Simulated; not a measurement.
**TeO2: Electric field gradients**

The cell is a COD entry, its atoms then relaxed with PBE in this cell.

Space group P4_12_12 (No. 92); a = 4.8082, c = 7.6120 Å.

```
site  Wyckoff  site symmetry       x       y       z
  Te       4a            ..2  0.0201  0.0201  0.0000
   O       8b              1  0.1375  0.2531  0.1908
```

One atom of each set is listed.

The numbers come from a DFT calculation (PBE, plane waves and PAW, scalar-relativistic, 420 eV cutoff, Γ-centred 4×4×3 k-points, Fermi–Dirac smearing 0.02 eV).

V_zz is the principal component of the electric field gradient with the largest magnitude, η = (V_xx − V_yy)/V_zz and C_Q = eQV_zz/h. ν_Q = 3|C_Q|/[2I(2I − 1)].

¹⁷O: I = 5/2, Q = -25.58 mb. Q values from Pyykkö, Mol. Phys. 116, 1328 (2018).

```
site  atoms                      first shell  C_Q (MHz)     η  ν_Q (MHz)
   O      8  2 Te at 1.92–2.14 Å, angle 138°      -7.58  0.49       1.14
```

At O V_zz points along the shorter of its two bonds, to Te (within 11°).

Te has no stable isotope with a ground-state quadrupole moment in the table, so these sites are left out.

Without spin–orbit coupling the gradients at and beside Te can be off by some per cent, at some sites by more.

Time and hardware: the run behind this (12 atoms in its input) took 33 s on one thread of Intel Xeon Platinum 8375C (Ice Lake). Launch command: `dft run input.yaml --threads 1 --pin off --max-ram 2560MiB --backend cpu --events-out ev --progress --plain --runs-dir out`. The host was shared with other jobs. The program was a development build.
